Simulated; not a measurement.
Ni3Pt:

```
CELL_PARAMETERS angstrom
3.62457 0.00000 0.00000
0.00000 3.62457 0.00000
0.00000 0.00000 3.62457
ATOMIC_POSITIONS crystal
Pt 0.00000 0.00000 0.00000
Ni 0.50000 0.50000 0.00000
Ni 0.00000 0.50000 0.50000
Ni 0.50000 0.00000 0.50000
```

The cell comes from a database or a generator and needn't be the stable form of this composition.

Base run:

```yaml
Program: an electronic-structure code
Functional: LDA
Potentials_or_basis: all-electron LAPW, scalar-relativistic
Cutoff: 285 eV (chosen from the basis error)
Basis_error_allowed: 0.002 eV/atom
k_mesh: 7 × 7 × 7
Occupations: fermi-dirac, width 0.05 eV
Spin: collinear spin, ferromagnetic start
Starting_moments: "[0.0, 1.0, 1.0, 1.0] μB"
```

Its results: pressure -12.1 GPa; net moment 1.99 μB per cell; site moments Pt +0.28; Ni +0.59 μB.

Q: The run is repeated on the same cell with these changes: functional from LDA to PBEsol. What comes out?

A: Pressure -5.0 GPa; net moment 2.08 μB per cell; site moments Pt +0.29; Ni +0.62 μB.

PBEsol binds less tightly than LDA, so the same cell stands under more pressure.

Wall times with 4 atoms in the input: LDA band structure, 21 s; PBEsol band structure, 21 s. They ran on 4 threads of Arm Neoverse V2. This isn't a like-for-like benchmark. The hosts were shared with other jobs. The program was a development build.
